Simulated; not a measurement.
TiS under changes of volume

One of the cells (14.870 Å³/atom); the others are scaled copies at fixed shape and fractional positions:

```
CELL_PARAMETERS angstrom
3.26717 0.00000 0.00000
-1.63359 2.82945 0.00000
0.00000 0.00000 3.21706
ATOMIC_POSITIONS crystal
Ti 0.66667 0.33333 0.00000
S 0.00000 0.00000 0.50000
```

The cell comes from a database or a generator and needn't be the stable form of this composition.

```yaml
Program: an electronic-structure code
Functional: RPBE
Dispersion: D3(BJ)
Potentials_or_basis: built-in PAW
Cutoff: "420 eV (not typed: the program's choice for these potentials)"
k_mesh: 9 × 9 × 8
Occupations: methfessel-paxton, width 0.1 eV
Spin: no spin polarisation
```

```tsv
volume (Å³/atom)	energy over the lowest point (meV/atom)	pressure (GPa)
13.978	0.00	-22.2
14.275	?	?
14.572	91.57	-27.0
14.870	143.49	-28.9
15.167	198.81	-30.6
15.465	257.09	-32.1
15.762	317.94	-33.4
```

Problem. What does the run at 14.275 Å³/atom give?

Solution. Energy over the lowest point 43.56 meV/atom; pressure -24.7 GPa.

Worked out: A Birch-Murnaghan fit of order 3 (a polynomial in V^(-2/3)) to the other rows has no minimum within the range. It gives 43.60 meV/atom at 14.275 Å³/atom, against the run's 43.56, and -dE/dV = -24.7 GPa, against -24.7.

Energies are extrapolated to zero smearing.

Caveats: pairwise dispersion overbinds metals, which lowers pressure and volume; the PAW data sets come from PBE, with cores solved anew for the run's functional, which leaves a small shift of forces and pressure.

Time and hardware: 7 timed runs behind this (RPBE+D3(BJ) single point; inputs of 2 atoms) needed 1.8 to 2.9 s of wall time each (median 2.1 s), on one thread of Arm Neoverse V2. Launch command: `dft run input.yaml --threads 1 --pin off --max-ram 2560MiB --backend cpu --events-out ev --progress --plain --runs-dir out`. The hosts were shared, and the program was a development build.
